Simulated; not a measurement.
# Varying the input for MnB₂

The reference input for the program (plane-wave DFT with PAW):

```yaml
crystal:
  lattice:
    - [3.0050015855, 0.0, 0.0]
    - [-1.5025007928, 2.6024077115, 0.0]
    - [0.0, 0.0, 3.038]
  atoms:
    - { symbol: Mn, position: [0.0, 0.0, 0.0], spin: 4.0 }
    - { symbol: B, position: [0.3333333333, 0.6666666667, 0.5] }
    - { symbol: B, position: [0.6666666667, 0.3333333333, 0.5] }
basis:
  ecutwfc: 420
kpoints:
  mp_grid: { grid: [6, 6, 6] }
hamiltonian:
  xc: pbe
scf:
  occupations: { method: gaussian, width: 0.1 }
  lower_state_search: "off"
output:
  forces: true
  stress: true
  eigenvalues: true
  populations: true
magnetization:
  spin_polarized: true
```

Command:

```bash
dft run input.yaml --threads 1 --pin off --max-ram 1331MiB --backend cpu --events-out ev --progress --plain --runs-dir out
```

The run converges in 14 SCF iterations on 28 irreducible k-points: pressure -10.14 GPa, no gap, cell moment 1.94 μB.

The inputs are trials, many of them unsound on purpose. Their numbers show the effect of the settings and aren't properties of the material. Each trial's input is given as a difference from the reference's; energies are extrapolated to zero smearing where there is one, and pressure is positive in compression.

Trial 1:

```diff
 crystal:
   atoms:
-    - { symbol: Mn, position: [0.0, 0.0, 0.0], spin: 4.0 }
+    - { symbol: Mn, position: [0.0, 0.0, 0.0], spin: 2.07 }
 basis:
+  ecutrho_ratio: 12
 kpoints:
-  mp_grid: { grid: [6, 6, 6] }
+  mp_grid: { grid: [3, 3, 2] }
 hamiltonian:
+  dispersion: d4
 scf:
-  occupations: { method: gaussian, width: 0.1 }
+  occupations: { method: fermi_dirac, width: "0.02 Ry" }
+  n_extra_bands: 5
```

What happens?

The run converges in 13 SCF iterations on 6 irreducible k-points: pressure -17.08 GPa, no gap, cell moment 1.88 μB.

Trial 2:

```diff
 crystal:
   atoms:
-    - { symbol: Mn, position: [0.0, 0.0, 0.0], spin: 4.0 }
+    - { symbol: Mn, position: [0.0, 0.0, 0.0], spin: 2.07 }
 hamiltonian:
-  xc: pbe
+  xc: lda
```

How does this run end?

The run converges in 16 SCF iterations on 28 irreducible k-points: pressure -24.01 GPa, no gap, cell moment 1.83 μB.

Trial 3:

```diff
 crystal:
   atoms:
-    - { symbol: Mn, position: [0.0, 0.0, 0.0], spin: 4.0 }
+    - { symbol: Mn, position: [0.0, 0.0, 0.0] }
 kpoints:
-  mp_grid: { grid: [6, 6, 6] }
+  mp_grid: { grid: [5, 4, 1] }
 scf:
-  lower_state_search: "off"
+  mixing: { ndim: 6 }
+  max_iter: 76
 output:
-  populations: true
-magnetization:
-  spin_polarized: true
```

What does the program give?

The run converges in 9 SCF iterations on 11 irreducible k-points: energy 573 meV per atom above the reference, pressure -12.44 GPa, largest force 0.102 eV/Å, no gap. It warns that the mesh lowers the symmetry.

Wall-clock times with 3 atoms in the input: PBE single point (2 runs), 1.7 to 5.9 s each; PBE+D4 single point, 5.2 s; LDA single point, 6 s. They ran on one thread (processor not recorded). Each time covers all that its run computed. The program was a development build.
